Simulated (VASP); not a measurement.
# SiTe2 (P-3m1) in VASP: further runs

Runs on SiTe2. Level: PBEsol. Tasks: single point.

Everything below comes from runs of VASP 6.6.1. Logs are shortened: lines on timing, memory, paths and dates and some standing lists are left out, and cuts for length are marked.

### 1 The structure

Symmetry: P-3m1, No. 164, trigonal system. The conventional cell has a = 3.800 Å, b = 3.800 Å, c = 7.079 Å, α = 90.00°, β = 90.00°, γ = 120.00°. Te (site symmetry 3m) is surrounded by 3 Si at 2.72 Å. Si (site symmetry -3m) is surrounded by 6 Te at 2.72 Å.

The cell comes from a database or a generator and needn't be the stable form of this composition.

### 2 Single point, PBEsol, spin-orbit coupling, no magnetisation

Contents of INCAR:

```
SYSTEM = SiTe2
PREC = Accurate ; ENCUT = 500
EDIFF = 1E-7 ; ISMEAR = 0
SIGMA = 0.02 ; LREAL = .FALSE.
LASPH = .TRUE. ; NELM = 100
ALGO = Normal ; ISIF = 2
LWAVE = .FALSE. ; LCHARG = .FALSE.
MAGMOM = 0 0 0 0 0 0 0 0 0 ; LORBIT = 11
LSORBIT = .TRUE. ; GGA_COMPAT = .FALSE.
GGA = PS ; NBANDS = 32
```

Contents of KPOINTS:

```
Automatic mesh
0
G
  4 4 2
  0 0 0
```

Contents of POSCAR:

```
SiTe2
1.0
    3.8004703723      0.0000000000      0.0000000000
   -1.9002351861      3.2913038887      0.0000000000
    0.0000000000      0.0000000000      7.0790864000
Te Si
2 1
Direct
    0.6666666667      0.3333333333      0.2265916000
    0.3333333333      0.6666666667      0.7734084000
    0.0000000000      0.0000000000      0.0000000000
```

Potentials or basis: VASP PAW PBE potentials, release 64 (Te, Si).

The run is started by

```bash
$ cat potpaw_PBE.64/Te/POTCAR potpaw_PBE.64/Si/POTCAR > POTCAR
$ mpirun -np 1 vasp_ncl > vasp.out
```

OUTCAR:

```text
SYSTEM = SiTe2
   PREC = Accurate
   ENCUT = 500
   EDIFF = 1E-7
   ISMEAR = 0
   LREAL = .FALSE.
   LASPH = .TRUE.
   NELM = 100
   ISIF = 2
   LORBIT = 11
   LSORBIT = .TRUE.
   GGA = PS

 Found      8 irreducible k-points:

 Following reciprocal coordinates:
            Coordinates               Weight
  0.000000  0.000000  0.000000      1.000000
  0.250000 -0.000000  0.000000      6.000000
  0.500000 -0.000000  0.000000      3.000000
  0.250000  0.250000  0.000000      6.000000
  0.000000  0.000000  0.500000      1.000000
  0.250000 -0.000000  0.500000      6.000000
   k-points           NKPTS =      8   k-points in BZ     NKDIM =      8   number of bands    NBANDS=     32
   number of dos      NEDOS =    301   number of ions     NIONS =      3
   total plane-waves  NPLWV =  42336
   dimension x,y,z NGX =    28 NGY =   28 NGZ =   54
   dimension x,y,z NGXF=    56 NGYF=   56 NGZF=  108
   ions per type =               2   1
   NGX,Y,Z   is equivalent  to a cutoff of  12.25, 12.25, 12.68 a.u.
   NGXF,Y,Z  is equivalent  to a cutoff of  24.50, 24.50, 25.36 a.u.
 SYSTEM =  SiTe2
   PREC   = accura    normal or accurate (medium, high low for compatibility)
   ISTART =      0    job   : 0-new  1-cont  2-samecut
   ICHARG =      2    charge: 1-file 2-atom 10-const
   ISPIN  =      1    spin polarized calculation?
   LNONCOLLINEAR =      T non collinear calculations
   LSORBIT =      T    spin-orbit coupling
   LASPH  =      T    aspherical Exc in radial PAW
   ENCUT  =  500.0 eV  36.75 Ry    6.06 a.u.   6.93  6.93 12.91*2*pi/ulx,y,z
   NELM   =    100;   NELMIN=  2; NELMDL= -5     # of ELM steps
   EDIFF  = 0.1E-06   stopping-criterion for ELM
   LREAL  =      F    real-space projection
   EDIFFG = 0.1E-05   stopping-criterion for IOM
   NSW    =      0    number of steps for IOM
   IBRION =     -1    ionic relax: 0-MD 1-quasi-New 2-CG
   NFREE  =      0    steps in history (QN), initial steepest desc. (CG)
   ISIF   =      2    stress and relaxation
   ISYM   =      2    0-nonsym 1-usesym 2-fastsym
   POTIM  = 0.5000    time-step for ionic-motion
   TEBEG  =    0.0;   TEEND  =   0.0 temperature during run
   PSTRESS=    0.0 pullay stress
   NELECT =      16.0000    total number of electrons
   NUPDOWN=      -1.0000    fix difference up-down
   EMIN   =  10.00;   EMAX   =-10.00  energy-range for DOS
   EFERMI =   0.00;   METHOD = LEGACY
   ISMEAR =     0;   SIGMA  =   0.02  broadening in eV -4-tet -1-fermi 0-gaus
   EFERMI_NEDOS =   21; number of points for ismear=-14 and -15
   IALGO  =     38    algorithm
   IMIX   =      4    mixing-type and parameters
     AMIX     =   0.40;   BMIX     =  1.00
     AMIX_MAG =   1.60;   BMIX_MAG =  1.00
  volume/ion in A,a.u.               =      29.52       199.19
  Fermi-wavevector in a.u.,A,eV,Ry     =   0.925523  1.748985 11.654658  0.856593
[... 235 lines left out ...]
  external PRESSURE =      -6.8987070 kB  Pullay stress =       0.0000000 kB

 VOLUME and BASIS-vectors are now :
 -----------------------------------------------------------------------------
  energy-cutoff  :      500.00
  volume of cell :       88.55
      direct lattice vectors                 reciprocal lattice vectors
     3.800470372  0.000000000  0.000000000     0.263125325  0.151915477  0.000000000
    -1.900235186  3.291303889  0.000000000     0.000000000  0.303830954  0.000000000
     0.000000000  0.000000000  7.079086400     0.000000000  0.000000000  0.141261166

 POSITION                                       TOTAL-FORCE (eV/Angst)
 -----------------------------------------------------------------------------------
      1.90024      1.09710      1.60406        -0.000000      0.000000     -0.025721
     -0.00000      2.19420      5.47502         0.000000     -0.000000      0.025721
      0.00000      0.00000      0.00000         0.000000      0.000000      0.000000
 -----------------------------------------------------------------------------------
    total drift:                                0.000000     -0.000000      0.000000

  FREE ENERGIE OF THE ION-ELECTRON SYSTEM (eV)
  ---------------------------------------------------
  free  energy   TOTEN  =       -12.8205784051 eV

  energy  without entropy=      -12.8186501261  energy(sigma->0) =      -12.81961427

 Spin-Orbit-Coupling matrix elements

 Ion:    1  E_soc:     -0.2531075
 l=   1
     0.0000000    -0.0392005    -0.0478086
    -0.0392005     0.0000000    -0.0392005
    -0.0478086    -0.0392005     0.0000000
 l=   2
     0.0000000    -0.0000239     0.0000000    -0.0000239    -0.0001396
    -0.0000239     0.0000000    -0.0000535    -0.0000019    -0.0000239
     0.0000000    -0.0000535     0.0000000    -0.0000535     0.0000000
    -0.0000239    -0.0000019    -0.0000535     0.0000000    -0.0000239
    -0.0001396    -0.0000239     0.0000000    -0.0000239     0.0000000
 l=   3
     0.0000000     0.0000000     0.0000000     0.0000000     0.0000000     0.0000000     0.0000000
     0.0000000     0.0000000     0.0000000     0.0000000     0.0000000     0.0000000     0.0000000
     0.0000000     0.0000000     0.0000000     0.0000000     0.0000000     0.0000000     0.0000000
     0.0000000     0.0000000     0.0000000     0.0000000     0.0000000     0.0000000     0.0000000
[... 29 lines left out ...]
 l=   2
     0.0000000     0.0000000     0.0000000     0.0000000     0.0000000
     0.0000000     0.0000000     0.0000000     0.0000000     0.0000000
     0.0000000     0.0000000     0.0000000     0.0000000     0.0000000
     0.0000000     0.0000000     0.0000000     0.0000000     0.0000000
     0.0000000     0.0000000     0.0000000     0.0000000     0.0000000
 l=   3
     0.0000000     0.0000000     0.0000000     0.0000000     0.0000000     0.0000000     0.0000000
     0.0000000     0.0000000     0.0000000     0.0000000     0.0000000     0.0000000     0.0000000
     0.0000000     0.0000000     0.0000000     0.0000000     0.0000000     0.0000000     0.0000000
     0.0000000     0.0000000     0.0000000     0.0000000     0.0000000     0.0000000     0.0000000
     0.0000000     0.0000000     0.0000000     0.0000000     0.0000000     0.0000000     0.0000000
     0.0000000     0.0000000     0.0000000     0.0000000     0.0000000     0.0000000     0.0000000
     0.0000000     0.0000000     0.0000000     0.0000000     0.0000000     0.0000000     0.0000000

 total charge

# of ion       s       p       d       tot
------------------------------------------
    1        1.393   1.933   0.041   3.367
    2        1.393   1.933   0.041   3.367
    3        0.780   0.723   0.000   1.503
--------------------------------------------------
tot          3.566   4.589   0.082   8.237

 magnetization (x)

# of ion       s       p       d       tot
------------------------------------------
    1        0.000   0.000   0.000   0.000
    2        0.000   0.000   0.000   0.000
    3        0.000   0.000   0.000   0.000
--------------------------------------------------
tot          0.000   0.000   0.000   0.000

 magnetization (y)

# of ion       s       p       d       tot
------------------------------------------
    1        0.000   0.000   0.000   0.000
    2        0.000   0.000   0.000   0.000
    3        0.000  -0.000   0.000  -0.000
--------------------------------------------------
tot          0.000   0.000   0.000   0.000

 magnetization (z)

# of ion       s       p       d       tot
------------------------------------------
    1        0.000   0.000   0.000   0.000
    2        0.000   0.000   0.000   0.000
    3       -0.000   0.000   0.000  -0.000
--------------------------------------------------
tot         -0.000   0.000   0.000  -0.000
```

stdout:

```text
POSCAR found type information on POSCAR TeSi
 POSCAR found :  2 types and       3 ions
 scaLAPACK will be used
 -----------------------------------------------------------------------------
|                                                                             |
|                                                                             |
|     You enforced a specific xc type in the INCAR file but a different       |
|     I HOPE YOU KNOW WHAT YOU ARE DOING!                                     |
|                                                                             |
 -----------------------------------------------------------------------------

 LDA part: xc-table for (Slater+PW92), standard interpolation
 POSCAR, INCAR and KPOINTS ok, starting setup
 FFT: planning ... GRIDC
 FFT: planning ... GRID_SOFT
 FFT: planning ... GRID
 WAVECAR not read
 entering main loop
```

Run time: 60 s. Hardware: 1 thread of Intel Xeon Platinum 8259CL at 2.50GHz (Skylake/Cascade Lake), shared host; peak memory 0.37 GiB.

These settings aren't checked as converged: the numbers below hold their error.

What came out:

| Item | Value |
| --- | --- |
| Free energy | -12.8206 eV |
| Pressure | -0.7 GPa |
| Largest force | 0.026 eV/Å |
| Valence electrons inside the program's atomic spheres | Te 3.37; Si 1.50 |

Caveat: the k mesh is coarse (spacing up to 0.48 Å⁻¹), so the values aren't converged; the PAW data sets were made with another functional, which shifts forces and pressure a little; this functional lacks dispersion, which binds the layers, so the pressure and a relaxed spacing across them are unreliable.

### 3 Single point, PBEsol, spin-orbit coupling, no magnetisation

INCAR, as its differences from that of step 2:

```diff
@@ -1,3 +1,3 @@
 SYSTEM = SiTe2
-PREC = Accurate ; ENCUT = 500
+PREC = Accurate ; ENCUT = 250
 EDIFF = 1E-7 ; ISMEAR = 0
```

Contents of KPOINTS:

```
Automatic mesh
0
G
  6 6 3
  0 0 0
```

POSCAR is that of step 2.

Potentials or basis: VASP PAW PBE potentials, release 64 (Te, Si).

The run is started by

```bash
$ cat potpaw_PBE.64/Te/POTCAR potpaw_PBE.64/Si/POTCAR > POTCAR
$ mpirun -np 1 vasp_ncl > vasp.out
```

Run time: 42 s. Hardware: 1 thread of Intel Xeon Platinum 8259CL at 2.50GHz (Skylake/Cascade Lake), shared host; peak memory 0.21 GiB.

These settings aren't checked as converged: the numbers below hold their error.

What came out:

```yaml
Free_energy: -12.9364 eV
Largest_force: 0.171 eV/Å
Valence_electrons_inside_the_program's_atomic_spheres: Te 3.37; Si 1.51
```

Caveat: the cutoff is under 1.25 times the usual one of these potentials, so pressure, stress and relaxed cells hold a basis-set (Pulay) error; the PAW data sets were made with another functional, which shifts forces and pressure a little; this functional lacks dispersion, which binds the layers, so the pressure and a relaxed spacing across them are unreliable.

### 4 Single point, PBEsol, spin-orbit coupling, no magnetisation

INCAR, as its differences from that of step 3:

```diff
@@ -1,3 +1,3 @@
 SYSTEM = SiTe2
-PREC = Accurate ; ENCUT = 250
+PREC = Accurate ; ENCUT = 350
 EDIFF = 1E-7 ; ISMEAR = 0
```

Contents of KPOINTS:

```
Automatic mesh
0
G
  5 5 3
  0 0 0
```

POSCAR is that of step 3.

The run is started by

```bash
$ cat potpaw_PBE.64/Te/POTCAR potpaw_PBE.64/Si/POTCAR > POTCAR
$ mpirun -np 1 vasp_ncl > vasp.out
```

Wall time 43 s (1 thread of Intel Xeon Platinum 8259CL at 2.50GHz (Skylake/Cascade Lake), shared host); peak memory 0.28 GiB.

These settings aren't checked as converged: the numbers below hold their error.

Results:

| Property | Result |
| --- | --- |
| Free energy | -12.9425 eV |
| Pressure | -1.1 GPa |
| Largest force | 0.198 eV/Å |
| Valence electrons inside the program's atomic spheres | Te 3.36; Si 1.51 |

Caveat: the k mesh is coarse (spacing up to 0.38 Å⁻¹), so the values aren't converged; the PAW data sets were made with another functional, which shifts forces and pressure a little; this functional lacks dispersion, which binds the layers, so the pressure and a relaxed spacing across them are unreliable.

### 5 Single point, PBEsol, spin-orbit coupling, no magnetisation

INCAR, as its differences from that of step 4:

```diff
@@ -1,3 +1,3 @@
 SYSTEM = SiTe2
-PREC = Accurate ; ENCUT = 350
+PREC = Accurate ; ENCUT = 400
 EDIFF = 1E-7 ; ISMEAR = 0
```

KPOINTS is that of step 4.

POSCAR is that of step 4.

The run is started by

```bash
$ cat potpaw_PBE.64/Te/POTCAR potpaw_PBE.64/Si/POTCAR > POTCAR
$ mpirun -np 1 vasp_ncl > vasp.out
```

Wall time 67 s (1 thread of Intel Xeon Platinum 8259CL at 2.50GHz (Skylake/Cascade Lake), shared host); peak memory 0.34 GiB.

The run converged, but some of its settings lie outside the range that counts as converged, so its numbers aren't taken as properties of the crystal.

What came out:

```
Free energy                                           : -12.9440 eV
Pressure                                              : -1.1 GPa
Largest force                                         : 0.197 eV/Å
Valence electrons inside the program's atomic spheres : Te 3.36; Si 1.51
```

Caveat: the k mesh is coarse (spacing up to 0.38 Å⁻¹), so the values aren't converged; the PAW data sets were made with another functional, which shifts forces and pressure a little; this functional lacks dispersion, which binds the layers, so the pressure and a relaxed spacing across them are unreliable.

### 6 Single point, PBEsol, spin-orbit coupling, no magnetisation

INCAR, as its differences from that of step 5:

```diff
@@ -1,3 +1,3 @@
 SYSTEM = SiTe2
-PREC = Accurate ; ENCUT = 400
+PREC = Accurate ; ENCUT = 250
 EDIFF = 1E-7 ; ISMEAR = 0
```

Contents of KPOINTS:

```
Automatic mesh
0
G
  7 7 4
  0 0 0
```

POSCAR is that of step 5.

Potentials or basis: VASP PAW PBE potentials, release 64 (Te, Si).

The run is started by

```bash
$ cat potpaw_PBE.64/Te/POTCAR potpaw_PBE.64/Si/POTCAR > POTCAR
$ mpirun -np 1 vasp_ncl > vasp.out
```

OUTCAR:

```text
SYSTEM = SiTe2
   PREC = Accurate
   ENCUT = 250
   EDIFF = 1E-7
   ISMEAR = 0
   LREAL = .FALSE.
   LASPH = .TRUE.
   NELM = 100
   ISIF = 2
   LORBIT = 11
   LSORBIT = .TRUE.
   GGA = PS

 Found     28 irreducible k-points:

 Following reciprocal coordinates:
            Coordinates               Weight
  0.000000  0.000000  0.000000      1.000000
  0.142857  0.000000  0.000000      6.000000
  0.285714 -0.000000  0.000000      6.000000
  0.428571 -0.000000  0.000000      6.000000
  0.142857  0.142857  0.000000      6.000000
  0.285714  0.142857  0.000000     12.000000
   k-points           NKPTS =     28   k-points in BZ     NKDIM =     28   number of bands    NBANDS=     32
   number of dos      NEDOS =    301   number of ions     NIONS =      3
   total plane-waves  NPLWV =  16000
   dimension x,y,z NGX =    20 NGY =   20 NGZ =   40
   dimension x,y,z NGXF=    40 NGYF=   40 NGZF=   80
   ions per type =               2   1
   NGX,Y,Z   is equivalent  to a cutoff of   8.75,  8.75,  9.39 a.u.
   NGXF,Y,Z  is equivalent  to a cutoff of  17.50, 17.50, 18.79 a.u.
 SYSTEM =  SiTe2
   PREC   = accura    normal or accurate (medium, high low for compatibility)
   ISTART =      0    job   : 0-new  1-cont  2-samecut
   ICHARG =      2    charge: 1-file 2-atom 10-const
   ISPIN  =      1    spin polarized calculation?
[... 302 lines left out ...]
 l=   3
     0.0000000     0.0000000     0.0000000     0.0000000     0.0000000     0.0000000     0.0000000
     0.0000000     0.0000000     0.0000000     0.0000000     0.0000000     0.0000000     0.0000000
     0.0000000     0.0000000     0.0000000     0.0000000     0.0000000     0.0000000     0.0000000
     0.0000000     0.0000000     0.0000000     0.0000000     0.0000000     0.0000000     0.0000000
[... 29 lines left out ...]
 l=   2
     0.0000000     0.0000000     0.0000000     0.0000000     0.0000000
     0.0000000     0.0000000     0.0000000     0.0000000     0.0000000
     0.0000000     0.0000000     0.0000000     0.0000000     0.0000000
     0.0000000     0.0000000     0.0000000     0.0000000     0.0000000
     0.0000000     0.0000000     0.0000000     0.0000000     0.0000000
 l=   3
     0.0000000     0.0000000     0.0000000     0.0000000     0.0000000     0.0000000     0.0000000
     0.0000000     0.0000000     0.0000000     0.0000000     0.0000000     0.0000000     0.0000000
     0.0000000     0.0000000     0.0000000     0.0000000     0.0000000     0.0000000     0.0000000
     0.0000000     0.0000000     0.0000000     0.0000000     0.0000000     0.0000000     0.0000000
     0.0000000     0.0000000     0.0000000     0.0000000     0.0000000     0.0000000     0.0000000
     0.0000000     0.0000000     0.0000000     0.0000000     0.0000000     0.0000000     0.0000000
     0.0000000     0.0000000     0.0000000     0.0000000     0.0000000     0.0000000     0.0000000

 total charge

# of ion       s       p       d       tot
------------------------------------------
    1        1.398   1.927   0.041   3.367
    2        1.398   1.927   0.041   3.367
    3        0.776   0.733   0.000   1.509
--------------------------------------------------
tot          3.573   4.588   0.083   8.243

 magnetization (x)

# of ion       s       p       d       tot
------------------------------------------
    1       -0.000   0.000   0.000  -0.000
    2       -0.000   0.000   0.000  -0.000
    3        0.000  -0.000   0.000  -0.000
--------------------------------------------------
tot         -0.000  -0.000   0.000  -0.000

 magnetization (y)

# of ion       s       p       d       tot
------------------------------------------
    1        0.000   0.000  -0.000  -0.000
    2        0.000   0.000  -0.000  -0.000
    3        0.000  -0.000   0.000  -0.000
--------------------------------------------------
tot          0.000  -0.000  -0.000  -0.000

 magnetization (z)

# of ion       s       p       d       tot
------------------------------------------
    1        0.000   0.000   0.000   0.000
    2        0.000   0.000   0.000   0.000
    3        0.000   0.000   0.000   0.000
--------------------------------------------------
tot          0.000   0.000   0.000   0.000
```

OSZICAR:

```text
N       E                     dE             d eps       ncg     rms          rms(c)
DAV:   1     0.363523736934E+02    0.36352E+02   -0.36070E+03  1792   0.445E+02
DAV:   2    -0.101772344673E+02   -0.46530E+02   -0.43779E+02  2296   0.104E+02
DAV:   3    -0.129912763774E+02   -0.28140E+01   -0.27851E+01  2336   0.256E+01
DAV:   4    -0.130488751258E+02   -0.57599E-01   -0.57588E-01  2360   0.424E+00
DAV:   5    -0.130493345776E+02   -0.45945E-03   -0.45944E-03  2320   0.381E-01    0.986E+00
DAV:   6    -0.129795878685E+02    0.69747E-01   -0.32522E-02  2096   0.137E+00    0.556E+00
DAV:   7    -0.129597053761E+02    0.19882E-01   -0.23116E-02  2216   0.857E-01    0.299E+00
DAV:   8    -0.129573206885E+02    0.23847E-02   -0.55747E-03  2224   0.402E-01    0.427E-01
DAV:   9    -0.129571863928E+02    0.13430E-03   -0.44596E-04  2072   0.146E-01    0.174E-01
DAV:  10    -0.129571928325E+02   -0.64397E-05   -0.16354E-04  2152   0.681E-02    0.581E-02
DAV:  11    -0.129571980661E+02   -0.52336E-05   -0.14498E-05  2304   0.191E-02    0.216E-02
DAV:  12    -0.129571997596E+02   -0.16935E-05   -0.16617E-06  2136   0.715E-03    0.548E-03
DAV:  13    -0.129572000657E+02   -0.30604E-06   -0.14331E-06  2136   0.604E-03    0.449E-03
DAV:  14    -0.129572002649E+02   -0.19929E-06   -0.23181E-07  2056   0.230E-03    0.264E-03
DAV:  15    -0.129572003862E+02   -0.12130E-06   -0.10662E-07  1952   0.173E-03    0.133E-03
DAV:  16    -0.129572004138E+02   -0.27522E-07   -0.13691E-08  1496   0.609E-04
   1 F= -.12957200E+02 E0= -.12956892E+02  d E =-.617026E-03  mag=     0.0000    -0.0000     0.0000
```

Wall time 65 s (1 thread of Intel Xeon Platinum 8259CL at 2.50GHz (Skylake/Cascade Lake), shared host); peak memory 0.22 GiB.

The run converged, but some of its settings lie outside the range that counts as converged, so its numbers aren't taken as properties of the crystal.

Results:

- Free energy: -12.9572 eV
- Largest force: 0.120 eV/Å
- Valence electrons inside the program's atomic spheres: Te 3.37; Si 1.51

Caveat: the cutoff is under 1.25 times the usual one of these potentials, so pressure, stress and relaxed cells hold a basis-set (Pulay) error; the PAW data sets were made with another functional, which shifts forces and pressure a little; this functional lacks dispersion, which binds the layers, so the pressure and a relaxed spacing across them are unreliable.
